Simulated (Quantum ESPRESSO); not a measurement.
# CeO2 (Fm-3m) in Quantum ESPRESSO: notebook

Runs on CeO2. Level: PBE+D3(BJ). Tasks: single point, equation of state.

All numbers are computed with Quantum ESPRESSO 7.5; they aren't measurements. Logs are shortened: lines on timing, memory, paths and dates and some standing lists are left out, and cuts for length are marked.

**Measured values to compare with.**

“Atomistic and experimental study on thermal conductivity of bulk and porous cerium dioxide”, 2019, pmc:6474893 quotes, for a bulk crystal of CeO2 at 300 K: bulk modulus 204 GPa.

The runs below are set against these values where they give the same quantity.

## (1) Starting point

Symmetry: Fm-3m, No. 225, cubic system. The conventional cell has a = 5.407 Å, b = 5.407 Å, c = 5.407 Å, α = 90.00°, β = 90.00°, γ = 90.00°. Ce (site symmetry m-3m) is surrounded by 8 O at 2.34 Å. O (site symmetry -43m) has 4 Ce at 2.34 Å as nearest neighbours.

## (2) Single point, PBE+D3(BJ), collinear spin, ferromagnetic start, 12.38 Å³/atom

pw.in reads:

```
&CONTROL
  calculation = 'scf'
  prefix = 'pwscf'
  outdir = './tmp'
  pseudo_dir = './pseudo'
  tprnfor = .true.
  tstress = .true.
  disk_io = 'nowf'
/
&SYSTEM
  ibrav = 0
  nat = 3
  ntyp = 2
  ecutwfc = 55
  ecutrho = 440
  nbnd = 22
  occupations = 'smearing'
  smearing = 'fd'
  degauss = 0.00367493
  nspin = 2
  starting_magnetization(1) = 0.0833
  starting_magnetization(2) = 0
  vdw_corr = 'grimme-d3'
  dftd3_version = 4
/
&ELECTRONS
  conv_thr = 6d-10
  electron_maxstep = 120
  mixing_beta = 0.3
/
ATOMIC_SPECIES
Ce   140.1160 Ce.paw.z_12.atompaw.wentzcovitch.v1.2.upf
O     15.9990 O.pbe-n-kjpaw_psl.0.1.UPF
CELL_PARAMETERS angstrom
   0.0000000000    2.6484579828    2.6484579828
   2.6484579828    0.0000000000    2.6484579828
   2.6484579828    2.6484579828    0.0000000000
ATOMIC_POSITIONS crystal
Ce     0.0000000000    0.0000000000    0.0000000000
O      0.7500000000    0.7500000000    0.7500000000
O      0.2500000000    0.2500000000    0.2500000000
K_POINTS automatic
9 9 9 0 0 0
```

Potentials or basis: SSSP 1.3 efficiency PBE.

Run with:

```console
$ OMP_NUM_THREADS=1 pw.x -in pw.in > pw.out
```

pw.out:

```text
This program is part of the open-source Quantum ESPRESSO suite
     for quantum simulation of materials; please cite
         "P. Giannozzi et al., J. Phys.:Condens. Matter 21 395502 (2009);
         "P. Giannozzi et al., J. Phys.:Condens. Matter 29 465901 (2017);
         "P. Giannozzi et al., J. Chem. Phys. 152 154105 (2020);
     in publications or presentations arising from this work. More details at

     file Ce.paw.z_12.atompaw.wentzcovitch.v1.2.upf: wavefunction(s)  6S 0P 5D 0D 4F 0F renormalized
     file O.pbe-n-kjpaw_psl.0.1.UPF: wavefunction(s)  2P renormalized
     Message from routine setup:
     using ibrav=0 with symmetry is DISCOURAGED, use correct ibrav instead

     G-vector sticks info
     --------------------
     sticks:   dense  smooth     PW     G-vecs:    dense   smooth      PW
     Sum        1519     757    241                39189    13803    2397

     Using Slab Decomposition

     bravais-lattice index     =            0
     lattice parameter (alat)  =       7.0779  a.u.
     unit-cell volume          =     250.7297 (a.u.)^3
     number of atoms/cell      =            3
     number of atomic types    =            2
     number of electrons       =        24.00
     number of Kohn-Sham states=           22
     kinetic-energy cutoff     =      55.0000  Ry
     charge density cutoff     =     440.0000  Ry
     scf convergence threshold =      6.0E-10
     mixing beta               =       0.3000
     number of iterations used =            8  plain     mixing
     Exchange-correlation= SLA  PW   PBX  PBC
                           (   1   4   3   4   0   0   0)

     celldm(1)=   7.077941  celldm(2)=   0.000000  celldm(3)=   0.000000
     celldm(4)=   0.000000  celldm(5)=   0.000000  celldm(6)=   0.000000

     crystal axes: (cart. coord. in units of alat)
               a(1) = (   0.000000   0.707107   0.707107 )
               a(2) = (   0.707107   0.000000   0.707107 )
               a(3) = (   0.707107   0.707107   0.000000 )

     reciprocal axes: (cart. coord. in units 2 pi/alat)
               b(1) = ( -0.707107  0.707107  0.707107 )
               b(2) = (  0.707107 -0.707107  0.707107 )
               b(3) = (  0.707107  0.707107 -0.707107 )

     PseudoPot. # 1 for Ce read from file:
     Ce.paw.z_12.atompaw.wentzcovitch.v1.2.upf
     Pseudo is Projector augmented-wave + core cor, Zval = 12.0
     Generated using ATOMPAW code
     Shape of augmentation charge: BESSEL
     Using radial grid of 1102 points,  8 beta functions with:
                l(1) =   0
                l(2) =   0
                l(3) =   1
                l(4) =   1
                l(5) =   2
                l(6) =   2
                l(7) =   3
                l(8) =   3
     Q(r) pseudized with 0 coefficients

     PseudoPot. # 2 for O  read from file:
[... 84 lines left out ...]
        k(   34) = (  -0.0000000  -0.4714045   0.6285394), wk =   0.0329218
        k(   35) = (  -0.0785674  -0.3928371   0.7071068), wk =   0.0329218

     Dense  grid:    39189 G-vectors     FFT dimensions: (  48,  48,  48)

     Smooth grid:    13803 G-vectors     FFT dimensions: (  36,  36,  36)

     Generating pointlists ...
     new r_m :   0.2526 (alat units)  1.7879 (a.u.) for type    1
     new r_m :   0.2526 (alat units)  1.7879 (a.u.) for type    2

     Initial potential from superposition of free atoms

     starting charge      23.9930, renormalised to      24.0000
     Starting wfcs are   40 randomized atomic wfcs

     Self-consistent Calculation

     iteration #  1     ecut=    55.00 Ry     beta= 0.30
     Davidson diagonalization with overlap
     ethr =  1.00E-02,  avg # of iterations =  2.2

     total energy              =    -565.52635790 Ry
     estimated scf accuracy    <       1.53165800 Ry
[... 154 lines left out ...]
     iteration # 17     ecut=    55.00 Ry     beta= 0.30
     Davidson diagonalization with overlap
     ethr =  8.39E-12,  avg # of iterations =  1.0

     Magnetic moment per site  (integrated on atomic sphere of radius R)
     atom   1 (R=0.253)  charge=  6.9473  magn=  0.0000
     atom   2 (R=0.253)  charge=  6.1739  magn= -0.0000
     atom   3 (R=0.253)  charge=  6.1739  magn= -0.0000

     End of self-consistent calculation

 ------ SPIN UP ------------

          k = 0.0000 0.0000 0.0000 (  1759 PWs)   bands (ev):

   -20.3006  -4.4348  -3.5073  -2.3517  -2.3517  -2.3517   7.7664   7.7664
     7.7664  11.3181  11.3181  11.3181  14.5723  14.5723  14.5723  14.8752
    15.2979  15.2979  15.2979  18.2701  18.2701  19.3786

          k = 0.0786 0.0786-0.0786 (  1738 PWs)   bands (ev):
[... 175 lines left out ...]
   -19.9368  -6.4664  -6.0110  -2.9646  -0.9769  -0.3068   9.1112   9.6524
    10.0113  10.8515  11.0671  11.8023  14.2577  14.4151  14.4953  14.5993
    14.7333  14.8152  15.4174  18.4932  19.8514  21.6719

          k = 0.0000-0.3143 0.4714 (  1734 PWs)   bands (ev):

   -19.9710  -6.4256  -5.7764  -2.8543  -1.0516  -0.4881   9.3511   9.4955
     9.5981  10.7091  10.8670  11.9899  14.2882  14.4588  14.5242  14.6828
    14.7281  14.7837  15.3089  18.4884  19.7074  22.0234

          k =-0.0786-0.5500 0.7071 (  1725 PWs)   bands (ev):
[... 13 lines left out ...]
   -19.9189  -6.4966  -6.0827  -3.1177  -0.8556  -0.2436   8.8712   9.7211
    10.5648  10.9459  11.1131  11.5158  14.2699  14.4256  14.4269  14.6567
    14.7401  14.7412  15.4888  18.5771  19.9490  21.5962

 ------ SPIN DOWN ----------

          k = 0.0000 0.0000 0.0000 (  1759 PWs)   bands (ev):

   -20.3006  -4.4348  -3.5073  -2.3517  -2.3517  -2.3517   7.7664   7.7664
     7.7664  11.3181  11.3181  11.3181  14.5723  14.5723  14.5723  14.8752
    15.2979  15.2979  15.2979  18.2701  18.2701  19.3786

          k = 0.0786 0.0786-0.0786 (  1738 PWs)   bands (ev):
[... 175 lines left out ...]
   -19.9368  -6.4664  -6.0110  -2.9646  -0.9769  -0.3068   9.1112   9.6524
    10.0113  10.8515  11.0671  11.8023  14.2577  14.4151  14.4953  14.5993
    14.7333  14.8152  15.4174  18.4932  19.8515  21.6720

          k = 0.0000-0.3143 0.4714 (  1734 PWs)   bands (ev):

   -19.9710  -6.4256  -5.7764  -2.8543  -1.0516  -0.4881   9.3511   9.4955
     9.5981  10.7090  10.8670  11.9899  14.2882  14.4588  14.5242  14.6828
    14.7281  14.7837  15.3088  18.4884  19.7074  22.0240

          k =-0.0786-0.5500 0.7071 (  1725 PWs)   bands (ev):
[... 13 lines left out ...]
   -19.9189  -6.4966  -6.0827  -3.1177  -0.8556  -0.2436   8.8712   9.7211
    10.5648  10.9459  11.1131  11.5158  14.2699  14.4256  14.4269  14.6567
    14.7401  14.7412  15.4888  18.5771  19.9490  21.5962

     the Fermi energy is    13.0966 ev

!    total energy              =    -565.87803872 Ry
     total all-electron energy =      -783.571824 Ry
     estimated scf accuracy    <          2.2E-10 Ry
     smearing contrib. (-TS)   =      -0.00000000 Ry
     internal energy E=F+TS    =    -565.87803872 Ry

     The total energy is F=E-TS. E is the sum of the following terms:
     one-electron contribution =      -6.70868962 Ry
     hartree contribution      =      23.45786688 Ry
     xc contribution           =     -28.94541770 Ry
     ewald contribution        =    -129.84863440 Ry
     DFT-D3 Dispersion         =      -0.05481984 Ry
     one-center paw contrib.   =    -423.77834404 Ry

     total magnetization       =     0.00 Bohr mag/cell
     absolute magnetization    =     0.00 Bohr mag/cell

     convergence has been achieved in  17 iterations

     Forces acting on atoms (cartesian axes, Ry/au):

     atom    1 type  1   force =     0.00000000    0.00000000    0.00000000
     atom    2 type  2   force =    -0.00000000   -0.00000000   -0.00000000
     atom    3 type  2   force =     0.00000000    0.00000000    0.00000000

     Total force =     0.000000     Total SCF correction =     0.000000

     Computing stress (Cartesian axis) and pressure

          total   stress  (Ry/bohr**3)                   (kbar)     P=      176.08
   0.00119698  -0.00000000  -0.00000000          176.08       -0.00       -0.00
  -0.00000000   0.00119698  -0.00000000           -0.00      176.08       -0.00
  -0.00000000  -0.00000000   0.00119698           -0.00       -0.00      176.08

=------------------------------------------------------------------------------=
   JOB DONE.
=------------------------------------------------------------------------------=
```

Run time: 2 min. Hardware: 1 thread of Intel Xeon Platinum 8488C (Sapphire Rapids), shared host; peak memory 0.47 GiB.

Results:

```yaml
Free_energy: -7699.1629 eV
Pressure: 17.6 GPa
Band_gap_on_the_k_mesh: 2.20 eV, indirect (least direct gap 2.27 eV)
Net_moment: 0.00 μB per cell
Absolute_moment: 0.00 μB per cell
Valence_electrons_inside_the_program's_atomic_spheres: Ce 6.95; O 6.17
```

Caveat: the magnetic or orbital state may not be the lowest; spin-orbit coupling is left out, which moves the levels of the heavy elements; an odd mesh through Γ misses points on the zone boundary, where band edges often lie; without U or exact exchange the f levels are misplaced, which can shift volumes.

## (3) Single point, PBE+D3(BJ), collinear spin, ferromagnetic start, 12.65 Å³/atom

pw.in: that of step 2 with these lines changed.

```diff
@@ -34,5 +34,5 @@
 CELL_PARAMETERS angstrom
-   0.0000000000    2.6484579828    2.6484579828
-   2.6484579828    0.0000000000    2.6484579828
-   2.6484579828    2.6484579828    0.0000000000
+   0.0000000000    2.6671097099    2.6671097099
+   2.6671097099    0.0000000000    2.6671097099
+   2.6671097099    2.6671097099    0.0000000000
 ATOMIC_POSITIONS crystal
```

Potentials or basis: SSSP 1.3 efficiency PBE.

Run with:

```console
$ OMP_NUM_THREADS=1 pw.x -in pw.in > pw.out
```

It took 1.8 min on 1 thread of Intel Xeon Platinum 8488C (Sapphire Rapids), shared host; peak memory 0.48 GiB.

It converged, with:

| Quantity | Value |
| --- | --- |
| Free energy | -7699.2378 eV |
| Pressure | 12.5 GPa |
| Band gap on the k mesh | 2.14 eV, indirect (least direct gap 2.20 eV) |
| Net moment | 0.00 μB per cell |
| Absolute moment | 0.00 μB per cell |
| Valence electrons inside the program's atomic spheres | Ce 7.01; O 6.19 |

Caveat: the magnetic or orbital state may not be the lowest; spin-orbit coupling is left out, which moves the levels of the heavy elements; an odd mesh through Γ misses points on the zone boundary, where band edges often lie; without U or exact exchange the f levels are misplaced, which can shift volumes.

## (4) Single point, PBE+D3(BJ), collinear spin, ferromagnetic start, 12.91 Å³/atom

pw.in: that of step 3 with these lines changed.

```diff
@@ -34,5 +34,5 @@
 CELL_PARAMETERS angstrom
-   0.0000000000    2.6671097099    2.6671097099
-   2.6671097099    0.0000000000    2.6671097099
-   2.6671097099    2.6671097099    0.0000000000
+   0.0000000000    2.6855041512    2.6855041512
+   2.6855041512    0.0000000000    2.6855041512
+   2.6855041512    2.6855041512    0.0000000000
 ATOMIC_POSITIONS crystal
```

Run with:

```console
$ OMP_NUM_THREADS=1 pw.x -in pw.in > pw.out
```

Wall time 2.1 min (1 thread of Intel Xeon Platinum 8488C (Sapphire Rapids), shared host); peak memory 0.49 GiB.

Results (log left out):

```yaml
Free_energy: -7699.2886 eV
Pressure: 7.8 GPa
Band_gap_on_the_k_mesh: 2.08 eV, indirect (least direct gap 2.14 eV)
Net_moment: 0.00 μB per cell
Absolute_moment: 0.00 μB per cell
Valence_electrons_inside_the_program's_atomic_spheres: Ce 7.06; O 6.20
```

Caveat: the magnetic or orbital state may not be the lowest; spin-orbit coupling is left out, which moves the levels of the heavy elements; an odd mesh through Γ misses points on the zone boundary, where band edges often lie; without U or exact exchange the f levels are misplaced, which can shift volumes.

## (5) Single point, PBE+D3(BJ), collinear spin, ferromagnetic start, 13.18 Å³/atom

pw.in: that of step 4 with these lines changed.

```diff
@@ -34,5 +34,5 @@
 CELL_PARAMETERS angstrom
-   0.0000000000    2.6855041512    2.6855041512
-   2.6855041512    0.0000000000    2.6855041512
-   2.6855041512    2.6855041512    0.0000000000
+   0.0000000000    2.7036500000    2.7036500000
+   2.7036500000    0.0000000000    2.7036500000
+   2.7036500000    2.7036500000    0.0000000000
 ATOMIC_POSITIONS crystal
```

Run with:

```console
$ OMP_NUM_THREADS=1 pw.x -in pw.in > pw.out
```

It took 2.1 min on 1 thread of Intel Xeon Platinum 8488C (Sapphire Rapids), shared host; peak memory 0.5 GiB.

Results (log left out):

```yaml
Free_energy: -7699.3177 eV
Pressure: 3.7 GPa
Band_gap_on_the_k_mesh: 2.02 eV, indirect (least direct gap 2.08 eV)
Net_moment: 0.00 μB per cell
Absolute_moment: 0.00 μB per cell
Valence_electrons_inside_the_program's_atomic_spheres: Ce 7.12; O 6.21
```

Caveat: the magnetic or orbital state may not be the lowest; spin-orbit coupling is left out, which moves the levels of the heavy elements; an odd mesh through Γ misses points on the zone boundary, where band edges often lie; without U or exact exchange the f levels are misplaced, which can shift volumes.

## (6) Single point, PBE+D3(BJ), collinear spin, ferromagnetic start, 13.44 Å³/atom

pw.in: that of step 5 with these lines changed.

```diff
@@ -34,5 +34,5 @@
 CELL_PARAMETERS angstrom
-   0.0000000000    2.7036500000    2.7036500000
-   2.7036500000    0.0000000000    2.7036500000
-   2.7036500000    2.7036500000    0.0000000000
+   0.0000000000    2.7215554887    2.7215554887
+   2.7215554887    0.0000000000    2.7215554887
+   2.7215554887    2.7215554887    0.0000000000
 ATOMIC_POSITIONS crystal
```

Potentials or basis: SSSP 1.3 efficiency PBE.

Run with:

```console
$ OMP_NUM_THREADS=1 pw.x -in pw.in > pw.out
```

Run time: 2.4 min. Hardware: 1 thread of Intel Xeon Platinum 8488C (Sapphire Rapids), shared host; peak memory 0.51 GiB.

The run converged. Its results:

- Free energy: -7699.3274 eV
- Pressure: 0.0 GPa
- Band gap on the k mesh: 1.96 eV, indirect (least direct gap 2.02 eV)
- Net moment: 0.00 μB per cell
- Absolute moment: 0.00 μB per cell
- Valence electrons inside the program's atomic spheres: Ce 7.17; O 6.22

Caveat: the magnetic or orbital state may not be the lowest; spin-orbit coupling is left out, which moves the levels of the heavy elements; an odd mesh through Γ misses points on the zone boundary, where band edges often lie; without U or exact exchange the f levels are misplaced, which can shift volumes.

## (7) Single point, PBE+D3(BJ), collinear spin, ferromagnetic start, 13.70 Å³/atom

pw.in: that of step 6 with these lines changed.

```diff
@@ -34,5 +34,5 @@
 CELL_PARAMETERS angstrom
-   0.0000000000    2.7215554887    2.7215554887
-   2.7215554887    0.0000000000    2.7215554887
-   2.7215554887    2.7215554887    0.0000000000
+   0.0000000000    2.7392284221    2.7392284221
+   2.7392284221    0.0000000000    2.7392284221
+   2.7392284221    2.7392284221    0.0000000000
 ATOMIC_POSITIONS crystal
```

Run with:

```console
$ OMP_NUM_THREADS=1 pw.x -in pw.in > pw.out
```

Run time: 2.1 min. Hardware: 1 thread of Intel Xeon Platinum 8488C (Sapphire Rapids), shared host; peak memory 0.51 GiB.

Results (log left out):

```yaml
Free_energy: -7699.3196 eV
Pressure: -3.4 GPa
Band_gap_on_the_k_mesh: 1.90 eV, indirect (least direct gap 1.96 eV)
Net_moment: 0.00 μB per cell
Absolute_moment: 0.00 μB per cell
Valence_electrons_inside_the_program's_atomic_spheres: Ce 7.22; O 6.23
```

Caveat: the magnetic or orbital state may not be the lowest; spin-orbit coupling is left out, which moves the levels of the heavy elements; an odd mesh through Γ misses points on the zone boundary, where band edges often lie; without U or exact exchange the f levels are misplaced, which can shift volumes.

## (8) Single point, PBE+D3(BJ), collinear spin, ferromagnetic start, 13.97 Å³/atom

pw.in: that of step 7 with these lines changed.

```diff
@@ -34,5 +34,5 @@
 CELL_PARAMETERS angstrom
-   0.0000000000    2.7392284221    2.7392284221
-   2.7392284221    0.0000000000    2.7392284221
-   2.7392284221    2.7392284221    0.0000000000
+   0.0000000000    2.7566762073    2.7566762073
+   2.7566762073    0.0000000000    2.7566762073
+   2.7566762073    2.7566762073    0.0000000000
 ATOMIC_POSITIONS crystal
```

Run with:

```console
$ OMP_NUM_THREADS=1 pw.x -in pw.in > pw.out
```

Run time: 2.8 min. Hardware: 1 thread of Intel Xeon Platinum 8488C (Sapphire Rapids), shared host; peak memory 0.52 GiB.

Results (log left out):

```yaml
Free_energy: -7699.2961 eV
Pressure: -6.4 GPa
Band_gap_on_the_k_mesh: 1.84 eV, indirect (least direct gap 1.90 eV)
Net_moment: 0.00 μB per cell
Absolute_moment: 0.00 μB per cell
Valence_electrons_inside_the_program's_atomic_spheres: Ce 7.27; O 6.24
```

Caveat: the magnetic or orbital state may not be the lowest; spin-orbit coupling is left out, which moves the levels of the heavy elements; an odd mesh through Γ misses points on the zone boundary, where band edges often lie; without U or exact exchange the f levels are misplaced, which can shift volumes.

## (9) Equation of state, PBE+D3(BJ), collinear spin, ferromagnetic start

Potentials or basis: SSSP 1.3 efficiency PBE.

This step only gathers the single runs of the series.

What came out:

```
Equilibrium volume                      : 13.45 Å³/atom
Bulk modulus                            : 180 GPa
Pressure derivative of the bulk modulus : 4.4
```

Energy against volume, from the lowest point:
```csv
volume (Å³/atom),energy (meV/atom)
12.385,54.82
12.648,29.86
12.912,12.94
13.175,3.22
13.439,0.00
13.702,2.61
13.966,10.44
```

Caveat: the magnetic or orbital state may not be the lowest; spin-orbit coupling is left out, which moves the levels of the heavy elements; without U or exact exchange the f levels are misplaced, which can shift volumes.

## (10) How close it comes

Step 9. Measured bulk modulus of CeO2: 204 GPa (300 K; quoted in “Atomistic and experimental study on thermal conductivity of bulk and porous cerium dioxide”, 2019, pmc:6474893). This calculation gives 180 GPa (-11.8 %). The fit is for a static lattice scaled at fixed shape and fixed fractional positions. The cell as given is a measured one (13.18 Å³/atom); PBE+D3(BJ) puts the equilibrium volume +2.1 % from it, thermal expansion not counted.
